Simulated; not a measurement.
**MnHg (Pm-3m): electronic heat capacity from the density of states**

All numbers below come from an electronic-structure code, DFT PBEsol, scalar-relativistic, plane waves, PAW.

Plane waves to 420 eV, a k mesh through Γ of 12×12×12 on the computed 2-atom cell and Gaussian smearing (0.10 eV); collinear spin from starting moments 4.04 0 μB.

Relaxed cell: Pm-3m, a = 3.240 Å, b = 3.240 Å, c = 3.240 Å, α = 90.00°, β = 90.00°, γ = 90.00°, 2 atoms in the primitive cell. Whether it is the stable form of this composition wasn't checked.

The density of states at the Fermi level is 2.373 states/eV in the cell of 2 atoms (1 formula unit; both spins, tetrahedra on a 18×18×18 mesh). The run ends with a moment of 3.71 μB a cell (largest on a site 3.67 μB), and the figure is for this state; a paramagnetic sample can have a quite different one. Another magnetic order, if the compound takes it, can change N(E_F) and the shape of the cell a good deal.

Q: What Sommerfeld coefficient does this give?

A: Per formula unit N(E_F) = 2.373 states/eV. γ = (π²/3) k_B² N(E_F) N_A = 2.357 mJ/(mol K²) per state/eV, so γ = 5.6 mJ/(mol K²), a mole of formula units. This is the bare band result: a measured γ of the same phase and magnetic order is as a rule larger by a factor 1 + λ from phonons and spin fluctuations. N(E_F) at one energy is sensitive to the mesh where the density of states has sharp peaks.

Spin-orbit coupling is left out, which matters for the bands of heavy elements. Only parallel moments were tried here.

Only this magnetic start was tried.

Cost: 1 run of about 0.72 core-minutes, on Arm Neoverse V2 (shared hosts).